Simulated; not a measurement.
# LaSb (Fm-3m): reference runs

Reference runs on LaSb: the cell as given and a disturbed copy.

All numbers are computed with an electronic-structure code; they aren't measurements. Logs are shortened: lines on timing, memory, paths and dates and some standing lists are left out, and cuts for length are marked.

### 1 The crystal as given

It takes space group Fm-3m (No. 225, cubic). The conventional cell has a = 6.490 Å, b = 6.490 Å, c = 6.490 Å, α = 90.00°, β = 90.00°, γ = 90.00°. Around La (site symmetry m-3m) lie 6 Sb at 3.25 Å. Sb (site symmetry m-3m) has 6 La at 3.25 Å as nearest neighbours.

### 2 Single point, PBEsol

Contents of input.yaml:

```yaml
crystal:
  lattice:
    - [0.0, 3.245, 3.245]
    - [3.245, 0.0, 3.245]
    - [3.245, 3.245, 0.0]
  atoms:
    - { symbol: La, position: [0.0, 0.0, 0.0] }
    - { symbol: Sb, position: [0.5, 0.5, 0.5] }
kpoints:
  mp_grid: { grid: [7, 7, 7] }
scf:
  occupations: { method: fermi_dirac, width: 0.05 }
hamiltonian:
  xc: pbesol
  pseudopotentials: { kind: all_electron, lapw: { basis_error: 0.001 } }
output:
  forces: true
  stress: true
  eigenvalues: true
  populations: true
```

Potentials or basis: all-electron LAPW, scalar-relativistic.

Run with:

```sh
dft run input.yaml --threads 2 --pin off --max-ram 6144MiB --backend cpu --events-out ev --progress --plain --runs-dir out
```

What it wrote:

```text
Warning: RAYON_NUM_THREADS=2 ignored (pool sized by the plan → 2); use --threads N
La: projections on atomic orbitals take those of the free atom 1s2 2s2 2p6 3s2 3p6 3d10 4s2 4p6 4d10 4f0 5s2 5p6 5d1 6s2, of charge +0.00 (hamiltonian.pseudopotentials.projection_atoms)
Sb: projections on atomic orbitals take those of the free atom 1s2 2s2 2p6 3s2 3p6 3d10 4s2 4p6 4d10 5s2 5p3, of charge +0.00 (hamiltonian.pseudopotentials.projection_atoms)
LAPW: plane waves up to 6.534 Å⁻¹, error target 1.0e-3 eV per atom; small_component_spin mean_spin; Sb in spheres of 1.653 Å, 23 of its electrons in bands, Dirac shells []; La in spheres of 1.592 Å, 29 of its electrons in bands, Dirac shells [] (how accurate: hamiltonian.pseudopotentials.lapw.basis_error, Limitations)
Engine: dft, aarch64-unknown-linux-gnu
Pseudopotentials: kind: all_electron
Pseudopotential: La, LAPW, valence charge 29, lapw/all_electron/scalar/gaussian/La, Koelling and Harmon's equation, gaussian nucleus
Pseudopotential: Sb, LAPW, valence charge 23, lapw/all_electron/scalar/gaussian/Sb, Koelling and Harmon's equation, gaussian nucleus
Functional definition: PBEsol
  exchange = pbesol_x
  correlation = pbesol_c
Crystal: 2 atoms, lattice volume = 68.340 Å³
Basis set: ecut = 162.67750669975632 eV, 331 PW (Γ), exchange–correlation at level 2
Bands: 32, of which v1, the nominal top of the filled ones, is band 26 counted from 1 (25 counted from 0)
Symmetry: 48 space group operations
Space group: Fm-3m (ITA 225), of the structure as read, at distance tolerance 4.1e-5 Å
k-points: 20 of 343
Non-local potential: La, projectors of the file, none
Non-local potential: Sb, projectors of the file, none
Initial density: superposition of atomic densities (chi_scale 0.1, normalization cell, long waves kept (reshape's long-wave potential 0.00 eV rms))
Initial wavefunctions: plane waves of lowest kinetic energy (no species holds an atomic orbital)
Functional: x = pbesol(κ = 0.804, μ = 0.12345679012345678), c = pbesol(β = 0.046)
iter 1 solved again at ethr=6.12e-4 eV; its pass at ethr=1.00e-1 eV (dr2=3.18e-1 eV) is discarded
SCF iter   1: F=—  HF=-407313.784131 eV  |F-HF|=—  |Δ(HF+E_count)|=         —  Δρ=1.49e-2  dr2=3.18e-1  ethr=6.12e-4  ⟨swp⟩=2.0  Hψ=4047  notcnv=0
preconditioner: auto → none  [insulator: Δε(μ)=0.253 eV  Ē_g=10.731 eV  σ=0.050 eV  W_gap=0.70  n_scr=14 (ndim 8)  ℏωp=16.8 eV  f_vac=0.000  D(μ)=0.29/eV (n_scr^D=0)  ε∞_Penn≈3.5]
iter 2 solved again at ethr=3.80e-5 eV; its pass at ethr=6.11e-4 eV (dr2=1.98e-2 eV) is discarded
SCF iter   2: F=—  HF=-407313.729738 eV  |F-HF|=—  |Δ(HF+E_count)|=   5.44e-2  Δρ=4.84e-3  dr2=1.98e-2  ethr=3.80e-5  ⟨swp⟩=2.0  Hψ=3429  notcnv=0
SCF iter   3: F=—  HF=-407313.730101 eV  |F-HF|=—  |Δ(HF+E_count)|=   3.64e-4  Δρ=2.67e-3  dr2=1.10e-2  ethr=3.80e-5  ⟨swp⟩=2.2  Hψ=2181  notcnv=0
SCF iter   4: F=—  HF=-407313.727814 eV  |F-HF|=—  |Δ(HF+E_count)|=         —  Δρ=4.78e-4  dr2=1.30e-4  ethr=2.11e-5  ⟨swp⟩=2.0  Hψ=2064  notcnv=0
the basis was enlarged: its passes take 107.4 KiB over the memory plan, 2 of 2 planned eigensolver slots
SCF iter   5: F=—  HF=-407313.727909 eV  |F-HF|=—  |Δ(HF+E_count)|=   9.49e-5  Δρ=5.07e-5  dr2=1.04e-6  ethr=2.49e-7  ⟨swp⟩=2.9  Hψ=2108  notcnv=0
SCF iter   6: F=—  HF=-407313.727912 eV  |F-HF|=—  |Δ(HF+E_count)|=   2.55e-6  Δρ=7.62e-6  dr2=4.18e-8  ethr=2.00e-9  ⟨swp⟩=3.0  Hψ=2187  notcnv=0
SCF iter   7: F=-407313.727912 eV  HF=-407313.727912 eV  |F-HF|=4.95e-9  |Δ(HF+E_count)|=   2.10e-9  Δρ=2.04e-6  dr2=3.38e-9  ethr=8.05e-11  ⟨swp⟩=2.9  Hψ=2089  notcnv=0
SCF 1 converged in 7 iterations: F = -407313.727912 eV  dr2 = 3.38e-9
SCF converged after 7 iterations
Free energy (F): -407313.727912 eV
Harris-Foulkes:  -407313.727912 eV  (|F-HF|=4.95e-9)
Internal energy: -407313.725260 eV  (E = F + TS)
E sigma→0 (E₀):  -407313.726586 eV
Entropy (-TS):   -0.002652 eV (-1.326 meV/atom)
Fermi energy:    12.245346 eV
--- Per-component energies (eV) ---
  E_band       = -3323.852654
  E_kinetic    = 432491.799371
  E_xc         = -10027.445151
  E_electrostatic = -829778.079479  (all electrons and nuclei)
  E_smearing   = -0.002652  (= −TS)
  E_closure    = 0.000000  (closes the sum)
  E_atoms      = -407301.357112  (free atoms, spherical and without spin; not in F)
  Σ components = -407313.727912   (vs F -407313.727912, Δ=0.00e0)
  Basis errors (estimates in eV, not in F): energy 3.6e-4 per atom: plane waves 3.2e-4 (1.8e-4 summed), levels above the bands 4.1e-21, relativity 6.3e-9, radial functions 4.7e-5, core shells 9.4e-11; eigenvalues (radial functions only) 1.2e-6; not estimated: angular momenta, meshes, grids; target (lapw.basis_error) 1.0e-3; muffin-tin radii Sb 1.653 Å, La 1.592 Å
--- Forces (eV/Å), atoms counted from 1 ---
  atom   1  La    -0.00000000     0.00000000    -0.00000000
  atom   2  Sb     0.00000000    -0.00000000     0.00000000
  max |Σ_I F_I| component: 7.72e-31 eV/Å
--- Stress (GPa, compression-positive) ---
       -0.915127       0.000000      -0.000000
        0.000000      -0.915127       0.000000
       -0.000000       0.000000      -0.915127
  P = ⅓ Tr σ = -0.9151 GPa (-9.151 kbar)
--- Band table (eV; the first three rows and the last of 20) ---
  k-point 0: bands = ["-246.6566", "-180.3424", "-180.3424", "-180.3424", "-130.3131", "-84.4961", "-84.4961", "-84.4961", "-84.4734", "-84.4734", "-83.3381", "-83.3381", "-83.3381", "-20.1668", "-15.2818", "-15.2818", "-15.2531", "-15.2531", "-15.2531", "-3.7688", "-3.7688", "-3.7688", "3.3471", "12.5236", "12.5236", "12.5236", "13.5753", "13.5753", "13.5753", "14.2466", "14.2962", "14.2962"]
  k-point 1: bands = ["-246.6566", "-180.3424", "-180.3424", "-180.3424", "-130.3131", "-84.4961", "-84.4961", "-84.4961", "-84.4734", "-84.4734", "-83.3381", "-83.3381", "-83.3381", "-20.1633", "-15.2821", "-15.2821", "-15.2530", "-15.2528", "-15.2528", "-3.8385", "-3.7698", "-3.7698", "3.5633", "11.5509", "11.9345", "11.9345", "13.6349", "13.7965", "13.7965", "14.4154", "14.4554", "14.4554"]
  k-point 2: bands = ["-246.6566", "-180.3424", "-180.3424", "-180.3424", "-130.3131", "-84.4961", "-84.4961", "-84.4961", "-84.4734", "-84.4734", "-83.3381", "-83.3381", "-83.3381", "-20.1555", "-15.2829", "-15.2829", "-15.2527", "-15.2521", "-15.2521", "-3.9870", "-3.7720", "-3.7720", "4.0916", "10.1415", "11.1631", "11.1631", "13.7800", "14.1765", "14.1765", "14.5234", "14.5234", "14.5549"]
  k-point 19: bands = ["-246.6566", "-180.3424", "-180.3424", "-180.3424", "-130.3131", "-84.4961", "-84.4961", "-84.4961", "-84.4734", "-84.4734", "-83.3381", "-83.3381", "-83.3381", "-20.1458", "-15.2824", "-15.2760", "-15.2524", "-15.2516", "-15.2501", "-3.9564", "-3.9535", "-3.8501", "4.2424", "10.3543", "10.8756", "11.0537", "13.8116", "14.1802", "14.4431", "14.4725", "14.5261", "14.5893"]
--- Löwdin populations: 2 sites ---
  site symbol       q [e]
     0     La     56.6465
     1     Sb     51.3269
  spilling = 0.000246 (of n_electrons = 108.000000)
```

Wall time 3.8 s (2 threads of Arm Neoverse V2, shared host); peak memory 0.29 GiB.

Results:

```yaml
Free_energy: -407313.7279 eV
Pressure: -0.9 GPa
Band_gap_on_the_k_mesh: none (metal or under the smearing width)
Loewdin_charges: La +0.35; Sb -0.33 e
```

Levels at points of the mesh, in eV from the Fermi level:
```csv
k point,band 22,band 23,band 24,band 25,band 26,band 27,band 28,band 29,band 30,band 31
"(0.00, 0.00, 0.00)",-16.01,-8.90,0.28,0.28,0.28,1.33,1.33,1.33,2.00,2.05
```

The run has no spin-orbit coupling, so splittings on La, Sb are missing.

### 3 Single point, PBEsol (atoms moved at random, drawn with an rms of 0.05 Å)

input.yaml, as its differences from that of step 2:

```diff
@@ -6,4 +6,4 @@
   atoms:
-    - { symbol: La, position: [0.0, 0.0, 0.0] }
-    - { symbol: Sb, position: [0.5, 0.5, 0.5] }
+    - { symbol: La, position: [-0.006536, -0.008152, 0.016288] }
+    - { symbol: Sb, position: [0.493963, 0.498067, 0.502208] }
 kpoints:
```

Potentials or basis: all-electron LAPW, scalar-relativistic.

Run with:

```sh
dft run input.yaml --threads 2 --pin off --max-ram 6144MiB --backend cpu --events-out ev --progress --plain --runs-dir out
```

It took 42 s on 2 threads of Arm Neoverse V2, shared host; peak memory 0.56 GiB.

Results (log left out):

```
Free energy            : -407313.7225 eV
Pressure               : -0.9 GPa
Largest force          : 0.195 eV/Å
Band gap on the k mesh : none (metal or under the smearing width)
Loewdin charges        : La +0.35; Sb -0.33 e
```

Forces in eV/Å, atoms in the order of the input:
```
La  -0.090 -0.155  0.077
Sb   0.090  0.155 -0.077
```

Stress tensor (GPa, compression positive):
```
-0.89 -0.03  0.01
-0.03 -0.82  0.02
 0.01  0.02 -0.90
```

Levels at points of the mesh, in eV from the Fermi level:
| k point | band 24 | band 25 | band 26 | band 27 | band 28 | band 29 |
| --- | --- | --- | --- | --- | --- | --- |
| (0.00, 0.00, 0.00) | 0.25 | 0.25 | 0.26 | 1.32 | 1.32 | 1.33 |
